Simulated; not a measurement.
K2S: the effect of functional

K2S:

```
K S
1.0
     0.00000    3.70694    3.70694
     3.70694    0.00000    3.70694
     3.70694    3.70694    0.00000
K S
2 1
Direct
  0.25000 0.25000 0.25000
  0.75000 0.75000 0.75000
  0.00000 0.00000 0.00000
```

The cell is a database's computed one.

Alike in all runs:

```yaml
Program: an electronic-structure code
Task: band structure
Potentials_or_basis: all-electron LAPW, scalar-relativistic
Cutoff: 119 eV (chosen from the basis error)
Basis_error_allowed: 0.002 eV/atom
k_mesh: 6 × 6 × 6
Occupations: fermi-dirac, width 0.05 eV
Spin: no spin polarisation
```

```csv
functional,gap on the mesh (eV),pressure (GPa)
PBE,2.37,0.4
LDA,?,?
PBEsol,2.27,-0.6
r2SCAN,2.75,-0.1
```

Question: What does the run with functional LDA give?

Answer: gap on the mesh 2.10 eV; pressure -1.8 GPa.

Run times: 4 timed runs behind this (inputs of 3 atoms) needed 4.1 to 6.8 s of wall time each, on 2 threads of Intel Xeon Platinum 8375C (Ice Lake). The hosts were shared, so the times are rough. The program was a development build.
